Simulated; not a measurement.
Crystal: SiC (Moissanite 3C).

```xyz
2
Lattice="0.0000 2.1790 2.1790 2.1790 0.0000 2.1790 2.1790 2.1790 0.0000" Properties=species:S:1:pos:R:3 pbc="T T T"
Si    0.0000    0.0000    0.0000
C     3.2685    3.2685    3.2685
```

Base run:

| Item | Value |
| --- | --- |
| Program | unnamed code |
| Functional | PBE0 |
| Potentials or basis | all-electron PAW datasets made for the crystal |
| Cutoff | 430 eV (chosen from the basis error) |
| k mesh | 6 × 6 × 6 |
| Occupations | fermi-dirac, width 0.05 eV |
| Spin | no spin polarisation |

Its results: band gap on the k mesh 2.95 eV, indirect (least direct gap 6.46 eV); pressure -1.6 GPa.

**Question.** The run is repeated on the same cell with these changes: functional from PBE0 to HSE06. What comes out?

**Answer.** Band gap on the k mesh 2.23 eV, indirect (least direct gap 5.72 eV); pressure -1.4 GPa.

A k mesh can miss the band edges.

Wall times with 2 atoms in the input: PBE0 single point, 2.8 min; HSE06 single point, 2.9 min. They ran on one thread of Arm Neoverse N1. The times give a sense of scale, and aren't a controlled comparison. The hosts were shared, so the times are rough. The program was a development build.
